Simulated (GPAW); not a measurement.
# ZrPbO3 (Pm-3m) in GPAW: dielectric tensor with PBE+U

Aim: the dielectric tensor of ZrPbO3 with PBE+U.

All numbers are computed with GPAW 26.7.0; they aren't measurements. Logs are shortened: lines on timing, memory, paths and dates and some standing lists are left out, and cuts for length are marked. The log counts tension as positive stress, the text compression.

**1. The crystal as given**

It takes space group Pm-3m (No. 221, cubic). Conventional cell: a = 4.209 Å, b = 4.209 Å, c = 4.209 Å, α = 90.00°, β = 90.00°, γ = 90.00°. Pb (site symmetry m-3m) is surrounded by 12 O at 2.98 Å. Zr (site symmetry m-3m) has 6 O at 2.10 Å as nearest neighbours. Around O (site symmetry 4/mmm) lie 2 Zr at 2.10 Å.

The cell is a database's computed one.

**2. Dielectric tensor, PBE+U**

Contents of run.py:

```python
import numpy as np
from ase import Atoms
from ase.dft.bandgap import bandgap
from ase.io import write
from gpaw import GPAW, PW
from gpaw.response.df import DielectricFunction

atoms = Atoms(['Pb', 'Zr', 'O', 'O', 'O'],
              cell=[[4.208933, 0.0, 0.0],
                    [0.0, 4.208933, 0.0],
                    [0.0, 0.0, 4.208933]],
              scaled_positions=[[0.5, 0.5, 0.5],
                                [0.0, 0.0, 0.0],
                                [0.0, 0.5, 0.0],
                                [0.0, 0.0, 0.5],
                                [0.5, 0.0, 0.0]],
              pbc=True)

calc = GPAW(mode=PW(550),
            xc='PBE',
            kpts={'size': (5, 5, 5), 'gamma': True},
            occupations={'name': 'fermi-dirac', 'width': 0.001},
            setups={'Zr': ':d,8.0'},
            nbands=38,
            convergence={'density': 1e-06},
            maxiter=150,
            txt='gpaw.txt')
atoms.calc = calc
energy = atoms.get_potential_energy()
calc.write('gs.gpw')
write('result.traj', atoms)
print(f'Energy: {energy:.6f} eV')
print('Fermi level:', round(calc.get_fermi_level(), 4), 'eV')
print(f'Gap: {bandgap(calc)[0]:.4f} eV, direct: {bandgap(calc, direct=True)[0]:.4f} eV')

for size in [(9, 9, 9)]:
    name = 'x'.join(str(n) for n in size)
    dense = calc.fixed_density(kpts={'size': size, 'gamma': True},
                               nbands=68, convergence={'bands': 62, 'eigenstates': 1e-7},
                               update_fermi_level=True, txt=f'dense-{name}.txt')
    dense.write(f'{name}.gpw', mode='all')
    df = DielectricFunction(f'{name}.gpw', frequencies=np.array([0.0]), hilbert=False, eta=0.001,
                            ecut=80, nbands=62, intraband=False, txt=f'df-{name}.txt')
    for xc in ['RPA']:
        for direction in ['x', 'y', 'z', [0, 1, 1], [1, 0, 1], [1, 1, 0]]:
            e0, e = df.get_macroscopic_dielectric_constant(xc=xc, direction=direction)
            print(f'{name} {xc} {direction}: {e0:.4f} without, {e:.4f} with local fields')
```

Potentials or basis: GPAW PAW data sets (gpaw-data 1.2.1), pw.

Launch:

```bash
$ OMP_NUM_THREADS=1 python run.py
```

gpaw.txt:

```text
__  _  _
 | _ |_)|_||  |
 |__||  | ||/\| - 26.7.0

Input parameters:
  mode=PW(ecut=550.0),
  convergence={'density': 1e-06},
  kpts=MonkhorstPack(size=(5, 5, 5), gamma=True),
  maxiter=150,
  nbands=38,
  occupations=Occupations(name='fermi-dirac', width=0.001),
  setups={'Zr': ':d,8.0'},
  xc=XC(name='PBE')

Diagonalizing LCAO Hamiltonian
Converting LCAO to pw mode
    .---------.
   /|         |
  / |         |
 *  |         |
 |  |  Pb     |
 |  .---------.
 O /         /
 |/         /
 Zr---O----*

Atoms  # Å, Bohr magnetons
|   | symbol |        x |        y |        z |    initial magnetic moments |
|---|--------|----------|----------|----------|-----------------------------|
| 0 |     Pb | 2.104467 | 2.104467 | 2.104467 | ( 0.0000,  0.0000,  0.0000) |
| 1 |     Zr | 0.000000 | 0.000000 | 0.000000 | ( 0.0000,  0.0000,  0.0000) |
| 2 |      O | 0.000000 | 2.104467 | 0.000000 | ( 0.0000,  0.0000,  0.0000) |
| 3 |      O | 0.000000 | 0.000000 | 2.104467 | ( 0.0000,  0.0000,  0.0000) |
| 4 |      O | 2.104467 | 0.000000 | 0.000000 | ( 0.0000,  0.0000,  0.0000) |

Unit cell  # Å
| periodic |        x |        y |        z |  lengths |    angles |
|----------|----------|----------|----------|----------|-----------|
|      yes | 4.208933 | 0.000000 | 0.000000 | 4.208933 | 90.000000 |
|      yes | 0.000000 | 4.208933 | 0.000000 | 4.208933 | 90.000000 |
|      yes | 0.000000 | 0.000000 | 4.208933 | 4.208933 | 90.000000 |

Number of symmetries: 48
Symmetry operations  # r_c * U_cc + t_c -> r_c
|    | kind |            matrix            |
|----|------|------------------------------|
|  0 |  E   |  1, 0, 0,  0, 1, 0,  0, 0, 1 |
|  1 |  σ   |  1, 0, 0,  0, 1, 0,  0, 0,-1 |
|  2 |  σ   |  1, 0, 0,  0, 0, 1,  0, 1, 0 |
|  3 |  C4  |  1, 0, 0,  0, 0, 1,  0,-1, 0 |
|  4 |  C4  |  1, 0, 0,  0, 0,-1,  0, 1, 0 |
|  5 |  σ   |  1, 0, 0,  0, 0,-1,  0,-1, 0 |
|  6 |  σ   |  1, 0, 0,  0,-1, 0,  0, 0, 1 |
|  7 |  C2  |  1, 0, 0,  0,-1, 0,  0, 0,-1 |
|  8 |  σ   |  0, 1, 0,  1, 0, 0,  0, 0, 1 |
|  9 |  C2  |  0, 1, 0,  1, 0, 0,  0, 0,-1 |
| 10 |  C3  |  0, 1, 0,  0, 0, 1,  1, 0, 0 |
| 11 |  S6  |  0, 1, 0,  0, 0, 1, -1, 0, 0 |
| 12 |  S6  |  0, 1, 0,  0, 0,-1,  1, 0, 0 |
| 13 |  C3  |  0, 1, 0,  0, 0,-1, -1, 0, 0 |
| 14 |  C4  |  0, 1, 0, -1, 0, 0,  0, 0, 1 |
| 15 |  S4  |  0, 1, 0, -1, 0, 0,  0, 0,-1 |
| 16 |  C3  |  0, 0, 1,  1, 0, 0,  0, 1, 0 |
| 17 |  S6  |  0, 0, 1,  1, 0, 0,  0,-1, 0 |
| 18 |  σ   |  0, 0, 1,  0, 1, 0,  1, 0, 0 |
| 19 |  C4  |  0, 0, 1,  0, 1, 0, -1, 0, 0 |
| 20 |  C2  |  0, 0, 1,  0,-1, 0,  1, 0, 0 |
| 21 |  S4  |  0, 0, 1,  0,-1, 0, -1, 0, 0 |
| 22 |  S6  |  0, 0, 1, -1, 0, 0,  0, 1, 0 |
| 23 |  C3  |  0, 0, 1, -1, 0, 0,  0,-1, 0 |
| 24 |  S6  |  0, 0,-1,  1, 0, 0,  0, 1, 0 |
| 25 |  C3  |  0, 0,-1,  1, 0, 0,  0,-1, 0 |
| 26 |  C4  |  0, 0,-1,  0, 1, 0,  1, 0, 0 |
| 27 |  σ   |  0, 0,-1,  0, 1, 0, -1, 0, 0 |
| 28 |  S4  |  0, 0,-1,  0,-1, 0,  1, 0, 0 |
| 29 |  C2  |  0, 0,-1,  0,-1, 0, -1, 0, 0 |
| 30 |  C3  |  0, 0,-1, -1, 0, 0,  0, 1, 0 |
| 31 |  S6  |  0, 0,-1, -1, 0, 0,  0,-1, 0 |
| 32 |  C4  |  0,-1, 0,  1, 0, 0,  0, 0, 1 |
| 33 |  S4  |  0,-1, 0,  1, 0, 0,  0, 0,-1 |
| 34 |  S6  |  0,-1, 0,  0, 0, 1,  1, 0, 0 |
| 35 |  C3  |  0,-1, 0,  0, 0, 1, -1, 0, 0 |
| 36 |  C3  |  0,-1, 0,  0, 0,-1,  1, 0, 0 |
| 37 |  S6  |  0,-1, 0,  0, 0,-1, -1, 0, 0 |
| 38 |  σ   |  0,-1, 0, -1, 0, 0,  0, 0, 1 |
| 39 |  C2  |  0,-1, 0, -1, 0, 0,  0, 0,-1 |
| 40 |  σ   | -1, 0, 0,  0, 1, 0,  0, 0, 1 |
| 41 |  C2  | -1, 0, 0,  0, 1, 0,  0, 0,-1 |
| 42 |  C2  | -1, 0, 0,  0, 0, 1,  0, 1, 0 |
| 43 |  S4  | -1, 0, 0,  0, 0, 1,  0,-1, 0 |
| 44 |  S4  | -1, 0, 0,  0, 0,-1,  0, 1, 0 |
| 45 |  C2  | -1, 0, 0,  0, 0,-1,  0,-1, 0 |
| 46 |  C2  | -1, 0, 0,  0,-1, 0,  0, 0, 1 |
| 47 |  i   | -1, 0, 0,  0,-1, 0,  0, 0,-1 |

BZ-sampling:
  Number of BZ points: 125
  Number of IBZ points: 10

  Monkhorst-Pack size: [5, 5, 5]
  Monkhorst-Pack shift: [0, 0, 0]

K-points  # in reciprocal-cell coordinates
|   |                                coordinates |     weight |
|---|--------------------------------------------|------------|
| 0 | (  0.00000000,   0.00000000,   0.00000000) | 0.00800000 |
| 1 | (  0.20000000,   0.00000000,   0.00000000) | 0.04800000 |
| 2 | (  0.20000000,   0.20000000,   0.00000000) | 0.09600000 |
| 3 | (  0.20000000,   0.20000000,   0.20000000) | 0.06400000 |
| 4 | (  0.40000000,   0.00000000,   0.00000000) | 0.04800000 |
| 5 | (  0.40000000,   0.20000000,   0.00000000) | 0.19200000 |
| 6 | (  0.40000000,   0.20000000,   0.20000000) | 0.19200000 |
| 7 | (  0.40000000,   0.40000000,   0.00000000) | 0.09600000 |
| 8 | (  0.40000000,   0.40000000,   0.20000000) | 0.19200000 |
| 9 | (  0.40000000,   0.40000000,   0.40000000) | 0.06400000 |

Plane wave coefficients: 2203
Cutoff: 550.0 eV

Spin-components: 1 (collinear spins)
Bands:           38
Projectors:      27
Spin-degeneracy: 2
Datatype:        complex128

Parallelization:
  kpt:    1
  domain: 1
  band:   1

Density:
  Valence electrons: 44.0
  Components: 1
  Grid points: [24 24 24]
  Charge: 0.0  # |e|

Potential:
  Grid points: [24 24 24]

species:
  Pb:
    name:    Lead
    Z:       82.0
    valence: 14
    core:    68
    charge:  0.0  # [|e|]
    compensation charges:
      type: gauss
      rc: 0.38  # [Å]
      lmax: 2
    cutoffs:
      filter: 2.36  # [Å]
      core: 2.43  # [Å]
    projectors
    | kind |    occ | energy [eV] | rcut [Å] |
    |------|--------|-------------|----------|
    |   6s |  2.000 |     -11.969 |    1.259 |
    |   6p |  2.000 |      -3.506 |    1.275 |
    |   5d | 10.000 |     -21.211 |    1.217 |
    |    s |        |      15.243 |    1.259 |
    |    p |        |      23.705 |    1.275 |
    |    d |        |       6.001 |    1.217 |

    Using partial waves for Pb as LCAO basis

  Zr:
    name:    Zirconium
    Z:       40.0
    valence: 12
    core:    28
    charge:  0.0  # [|e|]
    Hubbard: {U: 8.0,  # eV
              l: 2,
              scale: True}
    compensation charges:
      type: gauss
      rc: 0.40  # [Å]
      lmax: 2
    cutoffs:
      filter: 2.39  # [Å]
      core: 1.59  # [Å]
    projectors
    | kind |    occ | energy [eV] | rcut [Å] |
    |------|--------|-------------|----------|
    |   4s |  2.000 |     -54.478 |    1.323 |
    |   5s |  2.000 |      -4.438 |    1.323 |
    |   4p |  6.000 |     -32.467 |    1.334 |
    |   5p |  0.000 |      -1.470 |    1.334 |
    |   4d |  2.000 |      -3.600 |    1.244 |
    |    d |        |      23.611 |    1.244 |

    Using partial waves for Zr as LCAO basis

  O:
    name:    Oxygen
    Z:       8.0
    valence: 6
    core:    2
    charge:  0.0  # [|e|]
    compensation charges:
      type: gauss
      rc: 0.21  # [Å]
      lmax: 2
    cutoffs:
      filter: 1.17  # [Å]
      core: 0.83  # [Å]
    projectors
    | kind |    occ | energy [eV] | rcut [Å] |
    |------|--------|-------------|----------|
    |   2s |  2.000 |     -23.961 |    0.688 |
    |   2p |  4.000 |      -9.029 |    0.598 |
    |    s |        |       3.251 |    0.688 |
    |    p |        |      18.182 |    0.598 |
    |    d |        |       0.000 |    0.619 |

    Using partial waves for O as LCAO basis

Reference energy: -671290.591503  # eV

eigensolver:
  PPCG
  Converge bands: occupied
  niter=2

density mixing:
  MSR1-Mixer
  Pratt-step length: 0.05
  Maximum mixing coefficient: 0.75
  Old densities: 10
  SVD Regularization: 0.005
  Good broyden scale: 1.0
  Trust region scale: 1.0
  Backstep threshold: 4.0
  History deletion threshold: 6.0
  Fourier metric: weight=20.0, sigma=0.015

occupation numbers:
  Fermi-Dirac:
    width: 0.0010  # eV

poisson solver:
  ecut: 4400.0  # eV

xc functional:
  name: PBE with 2 nearest neighbor stencil

convergence criteria:
- Maximum integral of absolute [dens]ity change: 1e-06 electrons / valence electron
- Maximum [total energy] change in last 3 cyles: 0.0005 eV / valence electron
- Maximum integral of absolute [eigenst]ate change: 4e-08 eV^2 / valence electron
maximum number of iterations: 150

SCF iterations
|iter     | |      energy | eigst |  dens |
|---------|-|-------------|-------|-------|
|iter:   1| |  -41.292828 | +0.17 |       |
|iter:   2| |  -39.081638 | -1.31 | -0.82 |
|iter:   3| |  -33.584446 | -0.51 | -0.88 |
|iter:   4| |  -33.581295 | -2.47 | -1.44 |
|iter:   5| |  -33.611183 | -2.57 | -1.67 |
|iter:   6| |  -33.613152 | -4.06 | -2.58 |
|iter:   7| |  -33.614157c| -4.88 | -2.93 |
|iter:   8| |  -33.614238c| -6.10 | -3.62 |
|iter:   9| |  -33.614243c| -7.04 | -4.24 |
|iter:  10| |  -33.614243c| -7.71c| -5.00 |
|iter:  11| |  -33.614243c| -8.22c| -5.49 |
|iter:  12| |  -33.614243c| -8.64c| -6.34c|

Converged in 12 steps
Energy contributions relative to reference atoms: (reference = -671290.591503)

Energy contributions:
  Kinetic:          32.935315
  Coulomb:         -38.433791
  Zero:              0.392750
  External:          0.000000
  Xc:              -28.508517
  Entropy:          -0.000000
  Spinorbit:         0.000000
  ----------------------------
  Free energy:     -33.614243
  Extrapolated:    -33.614243

dipole moment: (-39.068337, -39.068337, -39.068337)  # |e|*Ang

Fermi level: 6.227
Eigenvalues  # (at kpt = [0.000, 0.000, 0.000])
| band index |      eig [eV] | occ [0-2] |
|------------|---------------|-----------|
|          0 |       -43.098 |     2.000 |
|        ... |               |           |
|         14 |         3.517 |     2.000 |
|         15 |         3.517 |     2.000 |
|         16 |         5.161 |     2.000 |
|         17 |         5.161 |     2.000 |
|         18 |         5.161 |     2.000 |
|         19 |         5.460 |     2.000 |
[... 8 lines left out ...]
|         28 |        14.499 |     0.000 |
|         29 |        14.499 |     0.000 |
|        ... |               |           |
|         37 |        23.280 |     0.000 |

Gap: 2.704 eV
Transition (v -> c):
  (s=0, k=9, n=21, [0.40, 0.40, 0.40]) -> (s=0, k=4, n=22, [0.40, 0.00, 0.00])
Direct/indirect transitions are different
Direct gap: 2.992 eV
Transition at: (s=0, k=4, n=21, [0.40, 0.00, 0.00])
# Writing to gs.gpw (mode='')
```

It took 3.1 min on 1 thread of Intel Xeon Platinum 8259CL at 2.50GHz (Skylake/Cascade Lake), shared host; peak memory 0.5 GiB.

Results:

```
Free energy                             : -33.6142 eV
Band gap on the k mesh                  : 2.70 eV, indirect (least direct gap 2.99 eV)
Electronic dielectric tensor (diagonal) : 5.94
```

Electronic dielectric tensor:
```
5.94 0.00 0.00
0.00 5.94 0.00
0.00 0.00 5.94
```

Caveat: the long-wavelength limit can be off by several per cent where d states take part; response on these states lacks terms of the Hamiltonian; spin-orbit coupling is left out, which as a rule narrows the gap of such compounds by several tenths of an eV; an odd mesh through Γ misses points on the zone boundary, where band edges often lie.
